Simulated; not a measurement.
**CsH: equation of state with LDA**

The system is CsH.

```xyz
2
Lattice="3.8184 0.0000 0.0000 0.0000 3.8184 0.0000 0.0000 0.0000 3.8184" Properties=species:S:1:pos:R:3 pbc="T T T"
Cs   -0.0892    0.0654    0.0028
H     1.9325    1.8705    1.9466
```

The cell comes from a database or a generator and needn't be the stable form of this composition.

| Quantity | Value |
| --- | --- |
| Program | unnamed code |
| Task | equation of state |
| Functional | LDA |
| Potentials or basis | all-electron LAPW, relativistic spinors |
| Basis error allowed | 0.001 eV/atom |
| k mesh | 5 × 5 × 5 |
| Occupations | fermi-dirac, width 0.02 eV |
| Spin | spin-orbit coupling, no magnetisation |

| Quantity | Value |
| --- | --- |
| Equilibrium volume | 24.18 Å³/atom (rough: see the caveat) |
| Bulk modulus at fixed shape and positions | 18.5 GPa (rough) |

Energy against volume, from the lowest point:
```csv
volume (Å³/atom),energy (meV/atom)
26.166,0.00
26.723,4.67
27.280,10.16
27.837,16.37
28.393,23.20
28.950,30.58
29.507,38.43
```

All runs of the series together: 5.8 min on 1 thread of Intel(R) Xeon(R) Processor @ 2.70GHz, on a shared host.

Caveat: the minimum lies near or beyond the end of the volumes run; the cell was scaled at fixed shape and fractional positions, which overstates the stiffness of a crystal with free parameters, most of all of layers and chains.
